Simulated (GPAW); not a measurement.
# CdS (Greenockite) (P6_3mc) in GPAW: settings compared

The runs below take CdS (Greenockite) through relaxation of cell and atoms, single point, with PBEsol+D3, PBEsol+D3(BJ), PBEsol+D3(BJ)+ATM, PBEsol+D4, PBE.

Everything below comes from runs of GPAW 26.7.0. Logs are shortened: lines on timing, memory, paths and dates and some standing lists are left out, and cuts for length are marked. The log counts tension as positive stress, the text compression.

**What was measured.**

From “Isotope dependence of band-gap energy”, 2008, arxiv:0807.2152, for a bulk crystal of CdS: band gap 2.5809 ± 0.0002 eV.

The results are compared with them further down.

## Step 1: Starting point

It takes space group P6_3mc (No. 186, hexagonal). The conventional cell has a = 4.150 Å, b = 4.150 Å, c = 6.737 Å, α = 90.00°, β = 90.00°, γ = 120.00°. Cd (site symmetry 3m) is surrounded by 4 S at 2.53 to 2.54 Å. S (site symmetry 3m) is surrounded by 4 Cd at 2.53 to 2.54 Å.

## Step 2: Relaxation of cell and atoms, PBEsol+D3

run.py reads:

```python
from ase import Atoms
from ase.calculators.mixing import SumCalculator
from ase.filters import FrechetCellFilter
from ase.io import write
from ase.optimize import BFGS
from dftd3.ase import DFTD3
from gpaw import GPAW, PW, setup_paths

setup_paths.insert(0, '.')

atoms = Atoms(['Cd', 'Cd', 'S', 'S'],
              cell=[[4.15, 0.0, 0.0],
                    [-2.075, 3.5940054257, 0.0],
                    [0.0, 0.0, 6.737]],
              scaled_positions=[[0.6666666667, 0.3333333333, 0.5],
                                [0.3333333333, 0.6666666667, 0.0],
                                [0.6666666667, 0.3333333333, 0.875],
                                [0.3333333333, 0.6666666667, 0.375]],
              pbc=True)

calc = GPAW(mode=PW(600),
            xc='PBEsol',
            kpts={'size': (6, 6, 3), 'gamma': True},
            occupations={'name': 'fermi-dirac', 'width': 0.05},
            nbands=31,
            convergence={'density': 1e-05, 'forces': 0.0001},
            maxiter=150,
            txt='gpaw.txt')
atoms.calc = SumCalculator([calc, DFTD3(method='pbesol', damping='d3zero')])
opt = BFGS(FrechetCellFilter(atoms), trajectory='relax.traj', logfile='-')
done = opt.run(fmax=0.02, steps=60)
calc.write('gs.gpw')
write('result.traj', atoms)
print('Converged:', done)
print('Cell:', atoms.cell.cellpar().round(4))
print('Volume:', round(atoms.get_volume(), 4))
print(atoms.get_scaled_positions().round(5))
```

Potentials or basis: PAW data sets generated in the run's folder for this functional, pw.

Run with:

```console
$ gpaw-setup -f PBEsol Cd S
$ OMP_NUM_THREADS=1 python run.py
```

gpaw.txt:

```text
__  _  _
 | _ |_)|_||  |
 |__||  | ||/\| - 26.7.0

Input parameters:
  mode=PW(ecut=600.0),
  convergence={'density': 1e-05, 'forces': 0.0001},
  kpts=MonkhorstPack(size=(6, 6, 3), gamma=True),
  maxiter=150,
  nbands=31,
  occupations=Occupations(name='fermi-dirac', width=0.05),
  xc=XC(name='PBEsol')

Diagonalizing LCAO Hamiltonian
Converting LCAO to pw mode

            S

            Cd
        S

        Cd

Atoms  # Å, Bohr magnetons
|   | symbol |         x |        y |        z |    initial magnetic moments |
|---|--------|-----------|----------|----------|-----------------------------|
| 0 |     Cd |  2.075000 | 1.198002 | 3.368500 | ( 0.0000,  0.0000,  0.0000) |
| 1 |     Cd | -0.000000 | 2.396004 | 0.000000 | ( 0.0000,  0.0000,  0.0000) |
| 2 |      S |  2.075000 | 1.198002 | 5.894875 | ( 0.0000,  0.0000,  0.0000) |
| 3 |      S | -0.000000 | 2.396004 | 2.526375 | ( 0.0000,  0.0000,  0.0000) |

Unit cell  # Å
| periodic |         x |        y |        z |  lengths |     angles |
|----------|-----------|----------|----------|----------|------------|
|      yes |  4.150000 | 0.000000 | 0.000000 | 4.150000 |  90.000000 |
|      yes | -2.075000 | 3.594005 | 0.000000 | 4.150000 |  90.000000 |
|      yes |  0.000000 | 0.000000 | 6.737000 | 6.737000 | 120.000000 |

Number of symmetries: 6
Symmetry operations  # r_c * U_cc + t_c -> r_c
|   | kind |            matrix            |
|---|------|------------------------------|
| 0 |  σ   |  1, 1, 0,  0,-1, 0,  0, 0, 1 |
| 1 |  E   |  1, 0, 0,  0, 1, 0,  0, 0, 1 |
| 2 |  C3  |  0, 1, 0, -1,-1, 0,  0, 0, 1 |
| 3 |  σ   |  0,-1, 0, -1, 0, 0,  0, 0, 1 |
| 4 |  σ   | -1, 0, 0,  1, 1, 0,  0, 0, 1 |
| 5 |  C3  | -1,-1, 0,  1, 0, 0,  0, 0, 1 |

BZ-sampling:
  Number of BZ points: 108
  Number of IBZ points: 17
[... 171 lines left out ...]
|         12 |        -1.060 |     2.000 |
|         13 |         2.583 |     2.000 |
|         14 |         2.583 |     2.000 |
|         15 |         3.315 |     2.000 |
[... 8 lines left out ...]
|         24 |        10.792 |     0.000 |
|         25 |        10.880 |     0.000 |
|        ... |               |           |
|         30 |        14.770 |     0.000 |

Gap: 1.037 eV
Transition (v -> c):
  (s=0, k=0, n=17, [0.00, 0.00, 0.00]) -> (s=0, k=0, n=18, [0.00, 0.00, 0.00])
No difference between direct/indirect transitions

Stress tensor  # eV/Ang^3
|         x |        y |         z |
|-----------|----------|-----------|
|  0.008555 | 0.000000 | -0.000000 |
| -0.000000 | 0.008555 |  0.000000 |
| -0.000000 | 0.000000 |  0.004992 |

Forces  # eV/Ang
|        x |       y |        z |
|----------|---------|----------|
| -0.00000 | 0.00000 | -0.06430 |  # Cd   0
|  0.00000 | 0.00000 | -0.06446 |  # Cd   1
|  0.00000 | 0.00000 |  0.06439 |  # S    2
|  0.00000 | 0.00000 |  0.06435 |  # S    3

Interpolating wave functions to new cell

            S

            Cd
        S
[... 201 lines left out ...]
|         12 |        -1.033 |     2.000 |
|         13 |         2.631 |     2.000 |
|         14 |         2.631 |     2.000 |
|         15 |         3.367 |     2.000 |
[... 8 lines left out ...]
|         24 |        10.847 |     0.000 |
|         25 |        10.947 |     0.000 |
|        ... |               |           |
|         30 |        14.825 |     0.000 |

Gap: 1.048 eV
Transition (v -> c):
  (s=0, k=0, n=17, [0.00, 0.00, 0.00]) -> (s=0, k=0, n=18, [0.00, 0.00, 0.00])
No difference between direct/indirect transitions

Stress tensor  # eV/Ang^3
|        x |         y |         z |
|----------|-----------|-----------|
| 0.006631 |  0.000000 |  0.000000 |
| 0.000000 |  0.006631 | -0.000000 |
| 0.000000 | -0.000000 |  0.003599 |

Forces  # eV/Ang
|        x |       y |        z |
|----------|---------|----------|
|  0.00000 | 0.00000 | -0.05314 |  # Cd   0
| -0.00000 | 0.00000 | -0.05311 |  # Cd   1
|  0.00000 | 0.00000 |  0.05310 |  # S    2
|  0.00000 | 0.00000 |  0.05310 |  # S    3

Interpolating wave functions to new cell

            S

            Cd
        S
[... 220 lines left out ...]
Gap: 1.147 eV
Transition (v -> c):
  (s=0, k=0, n=17, [0.00, 0.00, 0.00]) -> (s=0, k=0, n=18, [0.00, 0.00, 0.00])
No difference between direct/indirect transitions

Stress tensor  # eV/Ang^3
|         x |         y |         z |
|-----------|-----------|-----------|
| -0.013623 | -0.000000 |  0.000000 |
| -0.000000 | -0.013623 | -0.000000 |
|  0.000000 |  0.000000 | -0.010702 |

Forces  # eV/Ang
|        x |        y |        z |
|----------|----------|----------|
| -0.00000 | -0.00000 |  0.05849 |  # Cd   0
| -0.00000 |  0.00000 |  0.05852 |  # Cd   1
| -0.00000 | -0.00000 | -0.05863 |  # S    2
| -0.00000 |  0.00000 | -0.05860 |  # S    3

Interpolating wave functions to new cell

            S

            Cd
        S

        Cd

Atoms  # Å, Bohr magnetons
|   | symbol |         x |        y |         z |    initial magnetic moments |
|---|--------|-----------|----------|-----------|-----------------------------|
| 0 |     Cd |  2.041486 | 1.178653 |  3.311285 | ( 0.0000,  0.0000,  0.0000) |
| 1 |     Cd | -0.000000 | 2.357305 | -0.009006 | ( 0.0000,  0.0000,  0.0000) |
| 2 |      S |  2.041486 | 1.178653 |  5.819515 | ( 0.0000,  0.0000,  0.0000) |
| 3 |      S | -0.000000 | 2.357305 |  2.499221 | ( 0.0000,  0.0000,  0.0000) |
[... 208 lines left out ...]
Gap: 1.140 eV
Transition (v -> c):
  (s=0, k=0, n=17, [0.00, 0.00, 0.00]) -> (s=0, k=0, n=18, [0.00, 0.00, 0.00])
No difference between direct/indirect transitions

Stress tensor  # eV/Ang^3
|         x |         y |         z |
|-----------|-----------|-----------|
| -0.011775 |  0.000000 |  0.000000 |
|  0.000000 | -0.011775 | -0.000000 |
|  0.000000 | -0.000000 | -0.009894 |

Forces  # eV/Ang
|        x |        y |        z |
|----------|----------|----------|
|  0.00000 | -0.00000 |  0.04133 |  # Cd   0
| -0.00000 |  0.00000 |  0.04134 |  # Cd   1
|  0.00000 | -0.00000 | -0.04137 |  # S    2
| -0.00000 | -0.00000 | -0.04137 |  # S    3

Interpolating wave functions to new cell

            S

            Cd
        S

        Cd

Atoms  # Å, Bohr magnetons
|   | symbol |         x |        y |         z |    initial magnetic moments |
|---|--------|-----------|----------|-----------|-----------------------------|
| 0 |     Cd |  2.041782 | 1.178823 |  3.311277 | ( 0.0000,  0.0000,  0.0000) |
| 1 |     Cd | -0.000000 | 2.357647 | -0.008414 | ( 0.0000,  0.0000,  0.0000) |
| 2 |      S |  2.041782 | 1.178823 |  5.817874 | ( 0.0000,  0.0000,  0.0000) |
| 3 |      S | -0.000000 | 2.357647 |  2.498179 | ( 0.0000,  0.0000,  0.0000) |
[... 207 lines left out ...]
Gap: 1.140 eV
Transition (v -> c):
  (s=0, k=0, n=17, [0.00, 0.00, 0.00]) -> (s=0, k=0, n=18, [0.00, 0.00, 0.00])
No difference between direct/indirect transitions

Stress tensor  # eV/Ang^3
|         x |         y |         z |
|-----------|-----------|-----------|
| -0.011532 |  0.000000 | -0.000000 |
|  0.000000 | -0.011532 |  0.000000 |
|  0.000000 |  0.000000 | -0.010216 |

Forces  # eV/Ang
|       x |        y |        z |
|---------|----------|----------|
| 0.00000 | -0.00000 |  0.03211 |  # Cd   0
| 0.00000 |  0.00000 |  0.03208 |  # Cd   1
| 0.00000 | -0.00000 | -0.03231 |  # S    2
| 0.00000 |  0.00000 | -0.03229 |  # S    3

Interpolating wave functions to new cell

            S

            Cd
        S

        Cd

Atoms  # Å, Bohr magnetons
|   | symbol |         x |        y |         z |    initial magnetic moments |
|---|--------|-----------|----------|-----------|-----------------------------|
| 0 |     Cd |  2.041861 | 1.178869 |  3.309643 | ( 0.0000,  0.0000,  0.0000) |
| 1 |     Cd | -0.000000 | 2.357738 | -0.006903 | ( 0.0000,  0.0000,  0.0000) |
| 2 |      S |  2.041861 | 1.178869 |  5.810845 | ( 0.0000,  0.0000,  0.0000) |
| 3 |      S | -0.000000 | 2.357738 |  2.494297 | ( 0.0000,  0.0000,  0.0000) |
[... 213 lines left out ...]
Stress tensor  # eV/Ang^3
|         x |         y |         z |
|-----------|-----------|-----------|
| -0.011381 |  0.000000 | -0.000000 |
|  0.000000 | -0.011381 | -0.000000 |
|  0.000000 | -0.000000 | -0.011634 |

Forces  # eV/Ang
|        x |       y |        z |
|----------|---------|----------|
|  0.00000 | 0.00000 |  0.00768 |  # Cd   0
| -0.00000 | 0.00000 |  0.00764 |  # Cd   1
|  0.00000 | 0.00000 | -0.00777 |  # S    2
|  0.00000 | 0.00000 | -0.00772 |  # S    3

# Writing to gs.gpw (mode='')
```

Wall time 3.2 min (1 thread of Arm Neoverse V1, shared host); peak memory 0.28 GiB.

Results:

```
Free energy                            : -14.8875 eV
Relaxed volume                         : 23.95 Å³/atom
Relaxed cell                           : a = 4.084 Å, b = 4.084 Å, c = 6.633 Å, α = 90.00°, β = 90.00°, γ = 120.00°
Space group after relaxing (to 0.05 Å) : P6_3mc (No. 186)
Energy gained by relaxing              : 11.3 meV/atom
Ionic steps                            : 6
Pressure after relaxing                : 0.0 GPa
Largest force after relaxing           : 0.005 eV/Å
Band gap on the k mesh                 : 1.14 eV, direct
Dispersion energy per atom             : -0.215 eV
```

Forces on the atoms (eV/Å):
```
Cd   0.000  0.000 -0.005
Cd   0.000  0.000 -0.005
S    0.000  0.000  0.005
S    0.000  0.000  0.005
```

Step by step:
| step | energy change (eV) | largest force (eV/Å) | pressure (GPa) | volume (Å³) |
| --- | --- | --- | --- | --- |
| 1 | 0.0000 | 0.0749 | -2.93 | 100.48 |
| 2 | -0.0088 | 0.0639 | -2.66 | 99.99 |
| 3 | -0.0443 | 0.0458 | 0.16 | 95.55 |
| 4 | -0.0448 | 0.0287 | -0.07 | 95.87 |
| 5 | -0.0449 | 0.0197 | -0.08 | 95.88 |
| 6 | -0.0450 | 0.0047 | -0.02 | 95.80 |

Final structure:
```
Cd S
1.0
     4.08372    0.00000    0.00000
    -2.04186    3.53661    0.00000
     0.00000    0.00000    6.63310
Cd S
2 2
Direct
  0.66667 0.33333 0.49896
  0.33333 0.66667 0.99896
  0.66667 0.33333 0.87604
  0.33333 0.66667 0.37604
```

Caveat: the real-space grid changes only in steps as the cell moves. As with any semilocal functional, this PBEsol gap is likely too small.

## Step 3: Relaxation of cell and atoms, PBEsol+D3(BJ)

Changes to run.py since step 2:

```diff
@@ -28,3 +28,3 @@
             txt='gpaw.txt')
-atoms.calc = SumCalculator([calc, DFTD3(method='pbesol', damping='d3zero')])
+atoms.calc = SumCalculator([calc, DFTD3(method='pbesol', damping='d3bj')])
 opt = BFGS(FrechetCellFilter(atoms), trajectory='relax.traj', logfile='-')
```

Potentials or basis: PAW data sets generated in the run's folder for this functional, pw.

Run with:

```console
$ gpaw-setup -f PBEsol Cd S
$ OMP_NUM_THREADS=1 python run.py
```

Wall time 3.3 min (1 thread of Arm Neoverse V1, shared host); peak memory 0.28 GiB.

Results (log left out):

```yaml
Free_energy: -15.1521 eV
Relaxed_volume: 23.94 Å³/atom
Relaxed_cell: a = 4.081 Å, b = 4.081 Å, c = 6.639 Å, α = 90.00°, β = 90.00°, γ = 120.00°
Space_group_after_relaxing_to_0.05_Å: P6_3mc (No. 186)
Energy_gained_by_relaxing: 11.2 meV/atom
Ionic_steps: 6
Pressure_after_relaxing: 0.0 GPa
Band_gap_on_the_k_mesh: 1.14 eV, direct
Dispersion_energy_per_atom: -0.281 eV
```

The path:
| step | energy change (eV) | largest force (eV/Å) | pressure (GPa) | volume (Å³) |
| --- | --- | --- | --- | --- |
| 1 | 0.0000 | 0.0638 | -2.90 | 100.48 |
| 2 | -0.0086 | 0.0535 | -2.64 | 99.99 |
| 3 | -0.0441 | 0.0515 | 0.15 | 95.51 |
| 4 | -0.0446 | 0.0350 | -0.07 | 95.82 |
| 5 | -0.0447 | 0.0254 | -0.08 | 95.83 |
| 6 | -0.0448 | 0.0016 | -0.03 | 95.76 |

Final structure:
```
Cd S
1.0
     4.08097    0.00000    0.00000
    -2.04048    3.53422    0.00000
     0.00000    0.00000    6.63915
Cd S
2 2
Direct
  0.66667 0.33333 0.49924
  0.33333 0.66667 0.99924
  0.66667 0.33333 0.87575
  0.33333 0.66667 0.37575
```

Levels at points of the mesh, in eV from the valence-band top:
| k point | band 14 | band 15 | band 16 | band 17 | band 18 | band 19 | band 20 | band 21 | band 22 | band 23 |
| --- | --- | --- | --- | --- | --- | --- | --- | --- | --- | --- |
| (0.00, 0.00, 0.00) | -0.83 | -0.83 | -0.06 | 0.00 | 0.00 | 1.14 | 2.70 | 6.31 | 6.31 | 6.60 |
| (0.50, 0.50, 0.00) | -3.76 | -2.89 | -2.07 | -1.44 | -0.84 | 3.67 | 3.74 | 4.94 | 6.41 | 6.89 |

Caveat: the real-space grid changes only in steps as the cell moves.

## Step 4: Relaxation of cell and atoms, PBEsol+D3(BJ)+ATM

Changes to run.py since step 3:

```diff
@@ -28,3 +28,3 @@
             txt='gpaw.txt')
-atoms.calc = SumCalculator([calc, DFTD3(method='pbesol', damping='d3bj')])
+atoms.calc = SumCalculator([calc, DFTD3(damping='d3bj', params_tweaks=dict(method='pbesol', atm=True))])
 opt = BFGS(FrechetCellFilter(atoms), trajectory='relax.traj', logfile='-')
```

Run with:

```console
$ gpaw-setup -f PBEsol Cd S
$ OMP_NUM_THREADS=1 python run.py
```

Run time: 3.3 min. Hardware: 1 thread of Arm Neoverse V1, shared host; peak memory 0.29 GiB.

Results (log left out):

| Quantity | Value |
| --- | --- |
| Free energy | -15.0783 eV |
| Relaxed volume | 24.03 Å³/atom |
| Relaxed cell | a = 4.086 Å, b = 4.086 Å, c = 6.648 Å, α = 90.00°, β = 90.00°, γ = 120.00° |
| Space group after relaxing (to 0.05 Å) | P6_3mc (No. 186) |
| Energy gained by relaxing | 9.5 meV/atom |
| Ionic steps | 6 |
| Pressure after relaxing | 0.0 GPa |
| Band gap on the k mesh | 1.13 eV, direct |
| Dispersion energy per atom | -0.262 eV |

Forces on the atoms (eV/Å):
```
Cd   0.000  0.000  0.002
Cd   0.000  0.000  0.002
S    0.000  0.000 -0.002
S    0.000  0.000 -0.002
```

The path:
```
step  energy change (eV)  largest force (eV/Å)  pressure (GPa)  volume (Å³)
   1              0.0000                0.0641           -2.68       100.48
   2             -0.0074                0.0536           -2.44       100.03
   3             -0.0376                0.0494            0.11        95.92
   4             -0.0380                0.0341           -0.07        96.18
   5             -0.0381                0.0239           -0.08        96.20
   6             -0.0382                0.0021           -0.03        96.13
```

Final structure:
```
Cd S
1.0
     4.08628    0.00000    0.00000
    -2.04314    3.53882    0.00000
     0.00000    0.00000    6.64788
Cd S
2 2
Direct
  0.66667 0.33333 0.49923
  0.33333 0.66667 0.99923
  0.66667 0.33333 0.87577
  0.33333 0.66667 0.37577
```

Levels at points of the mesh, in eV from the valence-band top:
```
           k point  band 16  band 17  band 18  band 19  band 20  band 21
(0.00, 0.00, 0.00)    -0.05     0.00     0.00     1.13     2.69     6.31
(0.50, 0.50, 0.00)    -2.05    -1.43    -0.83     3.67     3.74     4.94
```

Caveat: the real-space grid changes only in steps as the cell moves.

[end of part 1 of 2]
